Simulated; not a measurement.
**ZnH3CNO3, one structure, two calculations**

Cell: a computed structure from the Materials Project (it need not be an observed phase), atoms as given.

Space group Pna2_1 (No. 33); a = 9.4447, b = 8.3113, c = 5.2391 Å.

```
site  Wyckoff  site symmetry       x       y       z
  Zn       4a              1  0.6189  0.3169  0.2544
  H5       4a              1  0.8500  0.6034  0.1248
  H9       4a              1  0.0079  0.5818  0.9933
 H13       4a              1  0.9742  0.7349  0.1890
   C       4a              1  0.8496  0.1252  0.9858
   N       4a              1  0.9330  0.6663  0.0432
 O25       4a              1  0.4877  0.3928  0.9903
 O29       4a              1  0.7937  0.2555  0.0696
 O33       4a              1  0.7259  0.5116  0.3833
```

One atom of each set is listed.

First run. Computed with an electronic-structure code: DFT, PBE, plane waves and PAW, scalar-relativistic, 420 eV cutoff, Γ-centred 3×3×5 k-points, Fermi–Dirac smearing 0.02 eV.

```csv
site,V_zz (10²¹ V/m²),η
Zn,3.67,0.90
H5,2.93,0.07
H9,3.31,0.05
H13,3.14,0.06
C,2.34,0.13
N,-3.96,0.33
O25,12.80,0.68
O29,12.61,0.88
O33,11.48,0.53
```

Second run. The same atoms and settings, except that the functional is r2SCAN and the cutoff is 500 eV.

Q: Given the first result, estimate the second.

A: 

```
site   V_zz     η  change of V_zz
  Zn   3.79  0.92           +0.12
  H5   2.87  0.08           -0.06
  H9   3.25  0.06           -0.06
 H13   3.08  0.07           -0.06
   C   2.85  0.12           +0.51
   N  -4.25  0.31           -0.29
 O25  13.21  0.68           +0.41
 O29  12.93  0.88           +0.32
 O33  11.96  0.57           +0.48
```

The largest change of V_zz is on C, from 2.34 to 2.85. In per cent, |V_zz| changes by +3 on Zn, -2 on H, +22 on C, +7 on N, +3 to +4 on O (all sites that start above 0.5).

The lattice is static: at room temperature NH₃ may turn and average the couplings of its hydrogen.
For the first run: The largest force is 0.3 eV/Å, so the atoms aren't at the calculated equilibrium and relaxing them would move these values.
For the second run: At this cell the principal stresses reach 5 GPa in size with r2SCAN, which can matter for small gradients. The largest force is 0.8 eV/Å, so the atoms aren't at the calculated equilibrium and relaxing them would move these values. With these PAW files V_zz is typically within 2 to 3 % of all-electron values, but misses above 10 % occur on Zn.

Run times: of two timed runs behind this (inputs of 36 atoms), the shorter took 89 s of wall time and the longer 2.9 min, on one thread of Intel Xeon Platinum 8259CL (Skylake/Cascade Lake). Launch command: `dft run input.yaml --threads 1 --pin off --max-ram 2560MiB --backend cpu --events-out ev --progress --plain --runs-dir out`. The hosts were shared with other jobs. The program was a development build.
